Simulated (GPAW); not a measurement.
The system is Nb3In.

```
In Nb
1.0
     1.73763   -2.32510    0.00000
     1.73763    2.32510    0.00000
     0.00000    0.00000    9.45286
In Nb
1 3
Cartesian
  0.0000 0.0000 0.0000
  1.7376 0.0000 2.4264
  0.0000 0.0000 4.7264
  1.7376 0.0000 7.0265
```

The cell comes from a database or a generator and needn't be the stable form of this composition.

```yaml
Program: GPAW 26.7.0
Task: single point
Functional: PBEsol
Potentials_or_basis: PAW data sets generated in the run's folder for this functional
Cutoff: 600 eV
Basis: pw
k_mesh: 10 × 10 × 3
Occupations: fermi-dirac, width 0.05 eV
Spin: no spin polarisation
```

On this cell: pressure -6.3 GPa; largest force 0.206 eV/Å; band gap on the k mesh none (metal or under the smearing width).

The same run follows on a disturbed copy (atoms moved at random, drawn with an rms of 0.05 Å):

```
In Nb
1.0
     1.73763   -2.32510    0.00000
     1.73763    2.32510    0.00000
     0.00000    0.00000    9.45286
In Nb
1 3
Direct
  0.99665 0.99221 0.00104
  0.49160 0.51636 0.25332
  0.99387 0.98519 0.50341
  0.49957 0.50369 0.74353
```

Q: What does the disturbed cell give?

A: The energy (extrapolated to zero smearing) moves by +7.8 meV/atom; pressure -6.3 GPa; largest force 0.601 eV/Å; band gap on the k mesh none (metal or under the smearing width).

Forces on the atoms (eV/Å):
```
In   0.115  0.004 -0.157
Nb  -0.159 -0.140  0.562
Nb   0.177  0.210 -0.310
Nb  -0.134 -0.074 -0.095
```

Stress tensor (GPa, compression positive):
```
-6.06 -0.04 -0.12
-0.04 -6.02  0.27
-0.12  0.27 -6.88
```

Time and hardware: of two timed runs behind this (PBEsol single point; inputs of 4 atoms), the shorter needed 1.9 min of wall time and the longer 5.1 min, on one thread of Intel Xeon Platinum 8559C (Emerald Rapids). The hosts were shared with other jobs, which can slow a run.
